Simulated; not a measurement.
## CaGe under changes of volume

One of the cells (24.707 Å³/atom); the others are scaled copies at fixed shape and fractional positions:

```
Ge Ca
1.0
     2.27940   -5.38724    0.00000
     2.27940    5.38724    0.00000
     0.00000    0.00000    4.02399
Ge Ca
2 2
Direct
  0.07543 0.92457 0.75000
  0.92457 0.07543 0.25000
  0.36387 0.63613 0.75000
  0.63613 0.36387 0.25000
```

The cell comes from a database or a generator and needn't be the stable form of this composition.

* Program: an electronic-structure code
* Functional: PBE
* Potentials or basis: built-in PAW
* Cutoff: 420 eV (not typed: the program's choice for these potentials)
* k mesh: 6 × 6 × 7
* Occupations: fermi-dirac, width 0.05 eV
* Spin: no spin polarisation

```csv
volume (Å³/atom),energy over the lowest point (meV/atom),pressure (GPa),largest force (eV/Å)
23.224,24.35,4.4,0.285
23.718,12.85,3.1,0.228
24.213,?,?,?
24.707,1.05,0.8,0.126
25.201,0.00,-0.1,0.081
25.695,1.76,-1.0,0.041
26.189,6.06,-1.8,0.013
```

Problem. What does the run at 24.213 Å³/atom give?

Solution. Energy over the lowest point 5.22 meV/atom; pressure 1.9 GPa; largest force 0.175 eV/Å.

Worked out: A Birch-Murnaghan fit of order 3 (a polynomial in V^(-2/3)) to the other rows has its minimum at 25.13 Å³/atom with B0 = V·E''(V) = 47 GPa and B' = 4.3 at fixed shape and positions, which overstates the stiffness. It gives 5.21 meV/atom at 24.213 Å³/atom, against the run's 5.22, and -dE/dV = 1.9 GPa, against 1.9.

Energies are extrapolated to zero smearing.

Timing: 7 timed runs behind this (PBE single point; inputs of 4 atoms) took 4.2 to 5.4 s of wall time each (median 4.7 s), on 2 threads of Arm Neoverse V1. Launch command: `dft run input.yaml --threads 2 --pin off --max-ram 5120MiB --backend cpu --events-out ev --progress --plain --runs-dir out`. The hosts were shared, and the program was a development build.
